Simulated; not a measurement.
The system is HgTe.

```
CELL_PARAMETERS angstrom
0.00000 3.18000 3.18000
3.18000 0.00000 3.18000
3.18000 3.18000 0.00000
ATOMIC_POSITIONS crystal
Hg 0.00000 0.00000 0.00000
Te 0.50000 0.50000 0.50000
```

Measurements of this composition are mostly on another form, of space group No. 216.

* Program: an electronic-structure code
* Task: single point
* Functional: PBE
* Potentials or basis: built-in PAW
* Cutoff: 420 eV (not typed: the program's choice for these potentials)
* k mesh: 7 × 7 × 7
* Occupations: fermi-dirac, width 0.05 eV
* Spin: no spin polarisation

On this cell: pressure -3.7 GPa; largest force zero by symmetry; band gap on the k mesh none (metal or under the smearing width).

The same run follows on a disturbed copy (atoms moved at random, drawn with an rms of 0.05 Å):

```
Hg Te
1.0
     0.00000    3.18000    3.18000
     3.18000    0.00000    3.18000
     3.18000    3.18000    0.00000
Hg Te
1 1
Direct
  0.98352 0.01582 0.01322
  0.50324 0.50903 0.48898
```

Problem. What does the disturbed cell give?

Solution. The energy (extrapolated to zero smearing) moves by +1.9 meV/atom; pressure -3.6 GPa; largest force 0.072 eV/Å; band gap on the k mesh none (metal or under the smearing width).

Forces on the atoms (eV/Å):
```
Hg  -0.067 -0.008  0.025
Te   0.067  0.008 -0.025
```

Stress tensor (GPa, compression positive):
```
-3.43  0.00  0.01
 0.00 -3.70  0.00
 0.01  0.00 -3.66
```

Cost: of two timed runs behind this (PBE single point; inputs of 2 atoms), the shorter took 1.8 s of wall time and the longer 14 s, on one thread of Intel Xeon at 2.3 GHz. Launch command: `dft run input.yaml --threads 1 --pin off --max-ram 3584MiB --backend cpu --events-out ev --progress --plain --runs-dir out`. The hosts were shared, and the program was a development build.
